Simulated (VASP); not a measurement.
NiTe:

```xyz
4
Lattice="3.9570 0.0000 0.0000 -1.9785 3.4269 0.0000 0.0000 0.0000 5.3540" Properties=species:S:1:pos:R:3 pbc="T T T"
Ni    0.0000    0.0000    0.0000
Ni    0.0000    0.0000    2.6770
Te    0.0000    2.2846    1.3385
Te    1.9785    1.1423    4.0155
```

Base run:

```yaml
Program: VASP 6.6.1
Functional: PBEsol
Potentials_or_basis: VASP PAW PBE potentials, release 64 (Ni, Te)
Cutoff: 520 eV
k_mesh: 7 × 7 × 4
Occupations: gaussian, width 0.05 eV
Spin: collinear spin, antiferromagnetic start
Starting_moments: "[1.0, -1.0, 0.0, 0.0] μB"
Hubbard_terms: Ni d U = 5.5 eV
```

Its results: band gap on the k mesh none (metal or under the smearing width); pressure -1.0 GPa; net moment 0.00 μB per cell; site moments Ni +0.79, -0.79; Te +0.00 μB.

Q: The run is repeated on the same cell with these changes: spin from collinear spin, antiferromagnetic start to collinear spin, ferromagnetic start; moments at the start from [1.0, -1.0, 0.0, 0.0] to [1.0, 1.0, 0.0, 0.0]. What comes out?

A: Band gap on the k mesh none (metal or under the smearing width); pressure -6.7 GPa; net moment 0.56 μB per cell; site moments Ni +0.22; Te +0.04 μB.

Caveats: the PAW data sets were made with another functional, which shifts forces and pressure a little; the U is typed as a test and isn't derived for this compound.

Of two timed runs behind this (PBEsol+U single point; inputs of 4 atoms), the shorter took 2.5 min of wall time and the longer 3.3 min, on one MPI rank of AMD EPYC 7R43 (Zen 3). Launch command: `mpirun -np 1 vasp_std > vasp.out`. The hosts were shared, so the times are rough.
